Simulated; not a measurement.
ZnPt:

```
CELL_PARAMETERS angstrom
2.86400 0.00000 0.00000
0.00000 2.86400 0.00000
0.00000 0.00000 3.51000
ATOMIC_POSITIONS crystal
Pt 0.00000 0.00000 0.00000
Zn 0.50000 0.50000 0.50000
```

Program: an electronic-structure code. Alike in all runs: task band structure; potentials or basis built-in PAW; no spin polarisation; cell as given; k mesh 9 × 9 × 8; smearing fermi-dirac 0.05 eV.

Order these runs on this cell by their pressure, lowest first.
A. level r2SCAN; cutoff (eV) 500
B. level LDA; cutoff (eV) 420
C. level PBE; cutoff (eV) 420
D. level BLYP; cutoff (eV) 420
E. level revPBE; cutoff (eV) 420

B (-10.9 GPa), A (-3.2 GPa), C (2.6 GPa), E (5.6 GPa), D (12.8 GPa).

Caveats: the PAW data sets come from PBE, with cores solved anew for the run's functional, which leaves a small shift of forces and pressure (some runs).

Timing: 5 timed runs behind this (inputs of 2 atoms) took 1.9 to 6.3 s of wall time each (median 2 s), on 2 threads of Arm Neoverse V1 or Arm Neoverse V2. The hosts were shared, and the program was a development build.
